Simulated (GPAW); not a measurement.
MgS (Niningerite):

```
S Mg
1.0
     0.00000    2.60165    2.60165
     2.60165    0.00000    2.60165
     2.60165    2.60165    0.00000
S Mg
1 1
Cartesian
  2.6016 2.6016 2.6016
  0.0000 0.0000 0.0000
```

- Program: GPAW 26.7.0
- Task: relaxation of cell and atoms
- Functional: PBE
- Dispersion: D3(BJ)
- Potentials or basis: GPAW PAW data sets (gpaw-data 1.2.1)
- Cutoff: 800 eV
- Basis: pw
- k mesh: 9 × 9 × 9
- Occupations: fermi-dirac, width 0.05 eV
- Spin: no spin polarisation

At the start: pressure -2.2 GPa; volume 17.61 Å³/atom.

**Question.** How do energy, volume and symmetry change on relaxing?

**Answer.** Over 3 steps the energy falls by 3.5 meV/atom and the volume is 17.09 Å³/atom (-2.9 %); space group Fm-3m (No. 225, to 0.05 Å).

Step by step:
| step | energy change (eV) | largest force (eV/Å) | pressure (GPa) | volume (Å³) |
| --- | --- | --- | --- | --- |
| 1 | 0.0000 | 0.0000 | -2.23 | 35.22 |
| 2 | -0.0023 | 0.0000 | -1.85 | 35.03 |
| 3 | -0.0070 | 0.0000 | 0.06 | 34.18 |

Final structure:
```xyz
2
Lattice="0.0000 2.5759 2.5759 2.5759 0.0000 2.5759 2.5759 2.5759 0.0000" Properties=species:S:1:pos:R:3 pbc="T T T"
S     2.5759    2.5759    2.5759
Mg    0.0000    0.0000    0.0000
```

Caveat: the real-space grid changes only in steps as the cell moves.

Time and hardware: the PBE+D3(BJ) cell relaxation behind this (2 atoms in its input) needed 41 s (wall time) on one thread of Arm Neoverse V2. The host was shared with other jobs, which can slow a run.
